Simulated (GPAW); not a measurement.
Here is a GPAW 26.7.0 calculation.

File run.py:

```python
from ase import Atoms
from ase.filters import FrechetCellFilter
from ase.io import write
from ase.optimize import BFGS
from gpaw import GPAW, PW, setup_paths

setup_paths.insert(0, '.')

atoms = Atoms(['Cr', 'B', 'B'],
              cell=[[2.97, 0.0, 0.0],
                    [-1.485, 2.5720954492, 0.0],
                    [0.0, 0.0, 3.07]],
              scaled_positions=[[0.0, 0.0, 0.0],
                                [0.6666666667, 0.3333333333, 0.5],
                                [0.3333333333, 0.6666666667, 0.5]],
              pbc=True)
atoms.set_initial_magnetic_moments([3.0, 0.0, 0.0])

calc = GPAW(mode=PW(800),
            xc='PBEsol',
            kpts={'size': (7, 7, 6), 'gamma': True},
            occupations={'name': 'fermi-dirac', 'width': 0.05},
            nbands=16,
            convergence={'density': 1e-05, 'forces': 0.0001},
            maxiter=150,
            txt='gpaw.txt')
atoms.calc = calc
opt = BFGS(FrechetCellFilter(atoms), trajectory='relax.traj', logfile='-')
done = opt.run(fmax=0.02, steps=60)
calc.write('gs.gpw')
write('result.traj', atoms)
print('Converged:', done)
print('Cell:', atoms.cell.cellpar().round(4))
print('Volume:', round(atoms.get_volume(), 4))
print(atoms.get_scaled_positions().round(5))
```

Potentials or basis: PAW data sets generated in the run's folder for this functional, pw.

The run is started by

```sh
$ gpaw-setup -f PBEsol B Cr
$ OMP_NUM_THREADS=1 python run.py
```

(1) Predict the site moments.

(2) Predict the space group after relaxing (to 0.05 Å).

(3) What does it give for the relaxed cell?

(4) Predict the relaxed volume.

Results:

(1) Cr +0.90; B -0.00 μB.

(2) P6/mmm (No. 191).

(3) a = 2.952 Å, b = 2.952 Å, c = 2.977 Å, α = 90.00°, β = 90.00°, γ = 120.00°.

(4) 7.49 Å³/atom.

Caveat: each step starts from the last one's moments, so a moment once lost doesn't come back; the real-space grid changes only in steps as the cell moves; a cell with one magnetic atom can't hold antiferromagnetic order, which such compounds often take.

Run time: the PBEsol cell relaxation behind this (3 atoms in its input) took 1.9 min of wall time on one thread of Arm Neoverse V2. The host was shared, so the time is rough.
